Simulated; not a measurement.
# In2GaAs3: how settings move the results

One table from this session's results is given with a row withheld; the runs are named, their logs left out.

Program: an electronic-structure code. Level of theory: DFT PBE, scalar-relativistic, plane waves, PAW for the base; runs at other levels say so in their headings and inputs. These are calculated values, not measurements.

## The system as given

The structure is tetragonal, space group I-4m2 (No. 119). The conventional cell has a = 4.280 Å, b = 4.280 Å, c = 18.120 Å, α = 90.00°, β = 90.00°, γ = 90.00°. Around In (site symmetry 2mm) lie 4 As at 2.66 to 2.67 Å. Ga (site symmetry -4m2) is surrounded by 4 As at 2.54 Å. Around As (site symmetry -4m2) lie 4 In at 2.66 Å. As (site symmetry 2mm) is surrounded by 2 Ga at 2.54 Å and 2 In at 2.67 Å.

Structure file:

```xyz
6
Lattice="-2.1402 2.1402 9.0601 2.1402 -2.1402 9.0601 2.1402 2.1402 -9.0601" Properties=species:S:1:pos:R:3 pbc="T T T"
In    0.0000    0.0000    6.1021
In    0.0000    0.0000   12.0181
Ga    0.0000    0.0000    0.0000
As    2.1402    0.0000    4.5300
As    0.0000    2.1402    1.3676
As    0.0000    2.1402    7.6924
```

The structure comes from the Materials Project (structure only); it is used as listed.

The first run:

input.yaml reads:

```yaml
crystal:
  lattice:
    - [-2.140184, 2.140184, 9.060064]
    - [2.140184, -2.140184, 9.060064]
    - [2.140184, 2.140184, -9.060064]
  atoms:
    - { symbol: In, position: [0.336756, 0.336756, 0.0] }
    - { symbol: In, position: [0.663244, 0.663244, 0.0] }
    - { symbol: Ga, position: [0.0, 0.0, 0.0] }
    - { symbol: As, position: [0.25, 0.75, 0.5] }
    - { symbol: As, position: [0.575475, 0.075475, 0.5] }
    - { symbol: As, position: [0.924525, 0.424525, 0.5] }
basis:
  ecutwfc: 420
kpoints:
  mp_grid: { grid: [6, 6, 6] }
hamiltonian:
  xc: pbe
scf:
  occupations: { method: gaussian, width: 0.1 }
output:
  forces: true
  stress: true
  eigenvalues: true
```

Command:

```bash
$ dft run input.yaml --threads 1 --pin off --max-ram 2560MiB --backend cpu --events-out ev --progress --plain --runs-dir out
```

Among the steps run: A first look at the start; The base run; Relaxation, functional: LDA; Relaxation, functional: PBEsol; Relaxing with functional PBE; Relaxing with functional r2SCAN.

One of the session's tables, all rows but one given; the rest of the session is left out.

It belongs to the step «What the functional of a full relaxation changes». 

```
functional  a (Å)   c (Å)  volume (Å³/atom)
       LDA  4.154  17.736             25.50
    PBEsol      ?       ?                 ?
       PBE  4.263  18.204             27.57
    r2SCAN  4.207  17.984             26.53
```

Estimate the missing values for PBEsol.

**Answer.** a (Å): 4.197; c (Å): 17.916; volume (Å³/atom): 26.29. In the column «a (Å)» it lies between LDA (4.154) and r2SCAN (4.207).

Wall times with 6 atoms in the input, where recorded: PBE single point (2 runs), 10 to 80 s each; PBE cell relaxation, 4 min; LDA cell relaxation, 6.5 min; PBEsol cell relaxation, 7.4 min; r2SCAN cell relaxation, 9.1 min. They ran on one thread of Intel Xeon 6975P-C (Granite Rapids). The times give a sense of scale, and aren't a controlled comparison. The hosts were shared, and the program was a development build.
